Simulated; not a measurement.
**Hf₃N₂: how the energy converges with the cutoff**

Hf₃N₂, R3m, a = 3.188 Å, c = 23.896 Å. The structure is a Materials Project entry; whether it is the stable form wasn't checked. The program: r2SCAN, PAW, cutoff varied, Γ-centred 12×12×12 mesh on 5 atoms, Gaussian smearing 0.10 eV; no spin polarisation. Single points at one geometry, the cutoff alone changed; ΔE is the energy at zero smearing over the run at 850 eV. The runs up to 460 eV lie under the cutoff recommended for these PAW datasets.

| cutoff (eV) | ΔE (meV/atom) |
| --- | --- |
| 150 | ? |
| 200 | 4840.20 |
| 250 | 1032.10 |
| 300 | 175.08 |
| 350 | 32.42 |
| 380 | 12.08 |
| 460 | 2.37 |
| 500 | 1.89 |
| 520 | 1.72 |
| 600 | 1.03 |
| 700 | 0.48 |

**Question.** Assume ΔE falls exponentially with the cutoff, fit y = ln ΔE against x, the cutoff in eV, to the other rows, and predict the missing value.

**Answer.** y = 8.485, 6.939, 5.165, 3.479, 2.492, 0.863, 0.637, 0.542, 0.030, -0.734. Means x = 426.0, y = 2.7898; Σ(Δx)² = 226640, ΣΔxΔy = -4237; the slope is their ratio. y = 10.75 − 0.01870 x, a factor of ten per 123 eV. At 150 eV this gives ΔE = 2821.43 meV/atom. The run gave 24182.18, a ratio of 0.12. Between neighbouring rows the decay runs from a factor of ten per 65 eV to one per 489 eV, so one exponential is only a rough guide.

1 further run of this set didn't finish or converge.

Cost: 12 of the runs behind this (r2SCAN single point; inputs of 5 atoms) needed 16 s to 6.5 min of wall time each (median 60 s), on one thread of Intel Xeon 6975P-C (Granite Rapids) or Intel Xeon at 2.5 GHz (Skylake/Cascade Lake). Launch command: `dft run input.yaml --threads 1 --pin off --max-ram 2560MiB --backend cpu --events-out ev --progress --plain --runs-dir out`. The hosts were shared, so the times are rough. The program was a development build.
